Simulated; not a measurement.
ZrCl: computed DOS

```
CELL_PARAMETERS angstrom
1.70500 0.98438 8.88667
-1.70500 0.98438 8.88667
0.00000 -1.96876 8.88667
ATOMIC_POSITIONS crystal
Zr 0.12760 0.12760 0.12760
Zr 0.87240 0.87240 0.87240
Cl 0.37080 0.37080 0.37080
Cl 0.62920 0.62920 0.62920
```

The cell comes from COD entry 1530903, which wasn't checked; take it as a given geometry.

These are results of DFT, LDA, all-electron LAPW, scalar-relativistic, not measurements.

Sampling and basis: a Γ-centred 9×9×9 k mesh, Fermi–Dirac smearing of 0.02 eV, basis error target 0.5 meV/atom, no spin polarisation.

States per eV and cell, averaged over 0.6 eV, from -5.8 to 3.6 eV, with energies (bin centres) from the Fermi level; empty bins are left out. The partial columns, the largest 5 alone, are projections on Löwdin-orthogonalised atomic shells (those that the program's projection atoms carry: the occupied ones and, for some elements, an empty d or f shell; other empty shells have no column), summed over atoms of an element. Weights on diffuse s and p shells depend on that basis and aren't pure angular character.

| E (eV) | total | Zr 4d | Cl 3p | Zr 5s | Cl 3s | Zr 4p |
| --- | --- | --- | --- | --- | --- | --- |
| -5.6 | 0.12 | 0.00 | 0.07 | 0.04 | 0.00 | 0.00 |
| -5.0 | 4.31 | 0.28 | 3.75 | 0.23 | 0.02 | 0.01 |
| -4.4 | 2.05 | 0.11 | 1.63 | 0.25 | 0.03 | 0.01 |
| -3.8 | 1.31 | 0.10 | 1.02 | 0.16 | 0.02 | 0.00 |
| -3.2 | 1.86 | 0.26 | 1.21 | 0.31 | 0.04 | 0.01 |
| -2.6 | 5.76 | 1.61 | 3.61 | 0.40 | 0.05 | 0.02 |
| -2.0 | 5.01 | 2.18 | 2.47 | 0.21 | 0.05 | 0.03 |
| -1.4 | 4.94 | 1.76 | 2.80 | 0.25 | 0.03 | 0.03 |
| -0.8 | 4.25 | 2.84 | 0.89 | 0.29 | 0.01 | 0.05 |
| -0.2 | 0.43 | 0.38 | 0.03 | 0.01 | 0.00 | 0.00 |
| 0.4 | 4.53 | 3.85 | 0.54 | 0.06 | 0.02 | 0.01 |
| 1.0 | 2.29 | 1.89 | 0.29 | 0.04 | 0.01 | 0.00 |
| 1.6 | 3.57 | 3.04 | 0.31 | 0.06 | 0.01 | 0.01 |
| 2.2 | 3.76 | 3.02 | 0.34 | 0.18 | 0.02 | 0.01 |
| 2.8 | 1.48 | 1.28 | 0.06 | 0.06 | 0.00 | 0.00 |
| 3.4 | 2.35 | 2.15 | 0.06 | 0.07 | 0.01 | 0.00 |

Problem. Which of the resolved shells contributes most within 0.3 eV of the Fermi level?

Solution. Zr 4d, with 88 % of all states there; Cl 3p follows with 9 %.

Problem. Where is the centre of the filled Zr 4d states between -14 eV and the top of the filled states?

Solution. -1.76 eV from the Fermi level.

Timing: the run behind this (4 atoms in its input) took 36 s on one thread of AMD EPYC 9R45 (Zen 5), with a peak memory of 0.78 GiB. Launch command: `dft run input.yaml --threads 1 --pin off --max-ram 4096MiB --backend cpu --events-out ev --progress --plain --runs-dir out`. The host was shared, and the program was a development build.
